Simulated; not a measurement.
Space group R3m:H (No. 160). a = 3.999 Å, b = 3.999 Å, c = 19.686 Å, α = 90.00°, β = 90.00°, γ = 120.00°
```csv
atom,site,symmetry,x,y,z
In,3a,3m,0.3333,0.6667,0.1660
Ga,3a,3m,0.6667,0.3333,0.3333
P,3a,3m,0.6667,0.3333,0.2140
P,3a,3m,0.3333,0.6667,0.0368
```

Equation of state of this InGaP₂ structure (not necessarily the ground state), with shape and atoms relaxed at each volume where symmetry leaves them free. These are results of DFT PBEsol, scalar-relativistic, plane waves, PAW, not measurements.

Settings: cutoff 420 eV, Γ-centred mesh 12×12×12 on the computed 4-atom cell, Gaussian smearing of 0.02 eV; no spin polarisation.

```csv
V (Å³/atom),E − E(largest V) (meV/atom),P (GPa),gap on mesh (eV)
21.356,4.03,5.20,0.94
22.038,-11.94,2.38,0.80
22.720,-16.85,-0.01,0.66
23.401,-12.39,-2.03,0.52
24.083,0.00,-3.75,0.38
```

Fit a third-order Birch–Murnaghan equation to E(V).

V0 = 22.72 Å³/atom, B0 = 73 GPa, B0' = 4.5.

Wall time of the runs with 4 atoms in the input, where recorded: PBEsol fixed-volume relaxation (4 runs), 2.5 to 2.8 min each; PBEsol cell relaxation, 2.8 min. They ran on one thread of Arm Neoverse V2. Each time covers all that its run computed. The hosts were shared, and the program was a development build.
